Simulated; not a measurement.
# SiC (Moissanite): lattice vibrations and screening

This session takes SiC (Moissanite) and sets out to get the zone-centre modes.

Program: an electronic-structure code. Level of theory: DFT PBEsol, scalar-relativistic, plane waves, PAW. These are calculated values, not measurements.

4 further runs of the same task are left out: 4 set aside as unsound or not needed.

**1. Starting point**

The structure is hexagonal, space group P6_3mc (No. 186). The conventional cell has a = 3.076 Å, b = 3.076 Å, c = 5.048 Å, α = 90.00°, β = 90.00°, γ = 120.00°. Si (site symmetry 3m) has 4 C at 1.88 to 1.90 Å as nearest neighbours. C (site symmetry 3m) is surrounded by 4 Si at 1.88 to 1.90 Å.

Coordinates:

```
Si C
1.0
     3.07596    0.00000    0.00000
    -1.53798    2.66386    0.00000
     0.00000    0.00000    5.04770
Si C
2 2
Cartesian
  0.0000 1.7759 0.0232
  1.5380 0.8880 2.5470
  0.0000 1.7759 1.9202
  1.5380 0.8880 4.4440
```

This cell was relaxed beforehand with the same method: volume 10.34 Å³/atom, gap on the mesh 2.12 eV.

**2. Zone-centre modes**

Input file input.yaml:

```yaml
crystal:
  lattice:
    - [3.0759639173, 0.0, 0.0]
    - [-1.5379819586, 2.6638628935, 0.0]
    - [0.0, 0.0, 5.0477017958]
  atoms:
    - { symbol: Si, position: [0.3333333333, 0.6666666667, 0.0045904897] }
    - { symbol: Si, position: [0.6666666667, 0.3333333333, 0.5045904897] }
    - { symbol: C, position: [0.3333333333, 0.6666666667, 0.3804095103] }
    - { symbol: C, position: [0.6666666667, 0.3333333333, 0.8804095103] }
basis:
  ecutwfc: 420
kpoints:
  mp_grid: { grid: [12, 12, 6] }
hamiltonian:
  xc: pbesol
scf:
  occupations: { method: fixed }
output:
  eigenvalues: true
phonons:
  method: dfpt
  dielectric: true
  rigid_motions: translations
  raman: true
  eigenvectors: true
```

Run with:

```
$ dft run input.yaml --threads 1 --pin off --max-ram 2560MiB --backend cpu --events-out ev --progress --plain --runs-dir out
```

Q: Predict the outcome of this session. Wanted: optical modes at Γ; ε∞, principal values; ε0 with the ions free; mean Born charges; LO modes for q along z; largest nonlinear optical d = χ⁽²⁾/2.

The runs gave:

| quantity | value |
| --- | --- |
| optical modes at Γ (without the LO field) | 253 to 826 cm⁻¹ |
| ε∞, principal values | 7.02, 7.02, 7.39 |
| ε0 with the ions free | 10.3, 10.3, 11.5 |
| mean Born charges | Si +2.75, C -2.75 e |
| LO modes for q along z | 947 cm⁻¹ |
| largest nonlinear optical d = χ⁽²⁾/2 | 6.4 pm/V |

What this shows: No zone-centre mode is imaginary. That tests stability at Γ alone. The ions give 33 % of the static dielectric constant. Measured lines, each beside the nearest calculated frequency (matched by position alone): 970 measured, 956 calculated cm⁻¹; the first is 970 cm⁻¹ (292 K; “Optical properties of silicon carbide for astrophysical applications I. New laboratory infrared reflectance spectra and optical constants”, 2008, arxiv:0803.1210).

**Sources of the measured values.**

The hexagonal space group P6₃mc covers several stackings of SiC, so each value below belongs to the polytype named.

For 6H at 292 K, polarised infrared reflectance puts the E1(TO) mode at 797.5 cm⁻¹ and the LO mode for E ⊥ c at a wavelength of 10.26 µm [2]. The TO value is a one-oscillator fit to a gray crystal, with reflectance scaled to a 97% maximum; the colour is linked to impurities that should not affect the main band [2].

For E ∥ c, A1(TO) is fitted at 787.8 cm⁻¹; its position is hard to constrain but clearly below that for E ⊥ c [2]. The corresponding A1(LO) is 966.9 cm⁻¹ with one oscillator and 968.9 cm⁻¹ with four [2]. Compiled 6H dielectric constants along c are 10.03 (static) and 6.70 (high-frequency) [3]. Their ratio, about 1.5, matches the squared LO/TO frequency ratio; this is a consistency check rather than independent support, since static constants of SiC are commonly derived from phonon frequencies by this very relation.

The four-oscillator fit adds weak features at 836.0 (broad), 883.7 and 888.5 cm⁻¹; the source suggests that impurities are connected with the strength of the folded modes [2]. A synthetic moissanite gem shows a further weak mode at 970.0 cm⁻¹ for E ⊥ c, which the source finds consistent with zone folding [2].

Hard X-ray photoemission from n-type 4H wafers, through about 10 nm of annealed SiO₂ on the Si face, gives C 1s at 282.7 eV, alike for four annealing atmospheres [6]. For the N₂-annealed sample, Si 1s lies at 1840.5 ± 0.1 eV, and Si 2s at 151.8 and 151.9 ± 0.1 eV with 6 and 4 keV photons [6]. These energies depend on the Fermi level, so splittings compare better with theory than absolute positions.

Compiled 6H bond lengths are 1.886 Å (three bonds) and 1.894 Å (along the stacking axis) [7]. Compiled cyclotron-resonance masses for 6H are 0.66 ± 0.02 (perpendicular) and 1.85 ± 0.03 m₀ (parallel) for holes, and 0.48 ± 0.02 m₀ for electrons (perpendicular) [8].

The compiled 6H indirect gap, 3.02 eV, is labelled room temperature [4] but matches the known low-temperature excitonic gap. Zero-point motion and exciton binding both place such an edge below a static quasiparticle gap.

Raman lines of a natural 6H grain from siliceous breccia include A1(LO) at 963.0 ± 0.3 cm⁻¹, below both infrared results, and E2(TO) at 762.0 and 783.0 ± 0.3 cm⁻¹ [1]. The E2 lines are unusual, lying some 5 cm⁻¹ below their customary positions.

Several compiled values are doubtful. The 4H c axis of 10.053 Å [3] is roughly 0.3% short. The 6H expansion along a, 4.3 × 10⁻⁶ /K [5], is too high for room temperature, where about 3 × 10⁻⁶ /K is usual. The 4H exciton binding energy of 35 meV [9] compares with a usual 20 meV. The 6H "optical phonon energy" of 0.104 eV [10] falls between the zone-centre TO and LO energies and represents neither.

Sources

[1] "Insight into the structural, elastic and electronic properties of a new orthorhombic 6O-SiC polytype" (2020, doi:10.1038/s41598-020-64415-4)
[2] "Optical properties of silicon carbide for astrophysical applications I. New laboratory infrared reflectance spectra and optical constants" (2008, arXiv:0803.1210)
[3] a printed reference work, on basic parameters of silicon carbide polytypes
[4] a printed reference work, on semiconductor band gaps, excitons and lattice parameters
[5] a printed reference work, on material properties of III-nitride semiconductors and SiC
[6] "Effects of nitridation on SiC/SiO$_2$ structures studied by hard X-ray photoelectron spectroscopy" (2019, arXiv:1912.06592)
[7] a printed reference work, on structural, mechanical and thermal properties of silicon carbide polytypes
[8] a printed reference work, on effective masses and transport in group IV semiconductors
[9] a printed reference work, on zinc oxide ultraviolet photodetectors and wide-gap semiconductors
[10] a printed reference work, on MESFET devices and semiconductor material properties

From “Optical properties of silicon carbide for astrophysical applications I. New laboratory infrared reflectance spectra and optical constants”, 2008, arxiv:0803.1210, for a bulk crystal of SiC at 292 K: infrared line 970 cm⁻¹.

Wall time of the runs: PBEsol cell relaxation (2 runs, 4 atoms), 9.9 to 18 s each; PBEsol phonon run, 10 min. They ran on one thread of Arm Neoverse V2. The times give a sense of scale, and aren't a controlled comparison. The hosts were shared with other jobs. The program was a development build.
